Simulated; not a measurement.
A film clamped to a substrate in AlGaN2

These are results of DFT PBEsol, scalar-relativistic, plane waves, PAW, not measurements. Settings: plane waves to 420 eV, k-mesh 8×8×6 (Γ-centred), Gaussian smearing 0.05 eV. No spin polarisation. Energies are free energies at this smearing, counted from the undisturbed cell; pressure is positive in compression.

Reference structure (as given, not relaxed at this level; it stands at 0.2 GPa, and it needn't be the usual structure):

```yaml
crystal:
  lattice:
    - [3.14088, 0.00000, 0.00000]
    - [0.00000, 3.14088, 0.00000]
    - [0.00000, 0.00000, 4.42384]
  atoms:
    - { symbol: Al, position: [0.50000, 0.50000, 0.50000] }
    - { symbol: Ga, position: [0.00000, 0.00000, 0.00000] }
    - { symbol: N, position: [0.50000, 0.00000, 0.73826] }
    - { symbol: N, position: [0.00000, 0.50000, 0.26174] }
```

The cell (4 atoms, V0 = 43.64 Å³) is strained by p along both x and y and by q along z, fractional coordinates fixed. τp = (1/V0) ∂E/∂p = (σxx + σyy)(1 + p)(1 + q) and τq = (1/V0) ∂E/∂q = σzz(1 + p)², with tension positive.

| p | q | ΔE (meV/atom) | τp (GPa) | τq (GPa) |
| --- | --- | --- | --- | --- |
| 0.000 | 0.000 | 0.00 | -0.49 | -0.05 |
| -0.015 | 0.000 | 7.38 | -14.19 | -4.85 |
| 0.015 | 0.000 | 5.95 | 11.97 | 4.30 |
| 0.000 | -0.015 | 2.15 | -5.24 | -4.22 |
| 0.000 | 0.015 | 2.05 | 3.90 | 4.05 |

Q: Get the second derivatives of the energy density.

A: Central differences give A = ∂τp/∂p = 872 GPa (C11 + C22 + 2 C12), C = ∂τq/∂q = 276 GPa (C33) and the cross term B = ∂τq/∂p = 305 GPa (C13 + C23); ∂τp/∂q = 305 GPa must equal B, and any difference shows higher-order terms. The ions are clamped.

Q: A film of this crystal grows with z along the normal on a substrate that imposes p. How does its thickness respond, and what does the misfit cost?

A: Count p and q from the stress-free cell. A free surface needs τq = 0, so q = −(B/C) p = -1.11 p. The energy density left is (A − B²/C) p²/2 = M p², with the biaxial modulus M = 267 GPa; a misfit of 1 % costs 1.82 meV/atom, against 2.97 meV/atom if the thickness were held.

Forces appear on the atoms along this scan, and letting them relax would lower the energy and soften the response.

Cost: 25 runs of about 1.9 core-minutes in all, on Arm Neoverse V2 (shared hosts).

Letting the thickness respond removes more than a third of the misfit energy, because the tetrahedral network can trade bond stretching for cheaper bond bending. In-plane tension lengthens the cation-nitrogen bonds, and contraction along z shortens them again while opening or closing the angles. The angular stiffness of these partly covalent bonds stops this short of constant volume, so q = -1.11 p still leaves a stretched film dilated.

The cell is a zinc-blende arrangement with alternating Al and Ga layers along z, and its constants nearly satisfy the relation expected of a cubic crystal, so the layering adds little elastic anisotropy. In ideal zinc blende, symmetry forbids internal displacements under these strains. Here only the difference between Al and Ga lets nitrogen shift along z, so ionic relaxation would probably soften the modulus only slightly. The greater cost of in-plane compression than of tension reflects mostly the initial stress, with a smaller anharmonic part. The thickness response shouldn't be carried over to the common c-plane wurtzite films, whose bonds are oriented differently to the substrate.
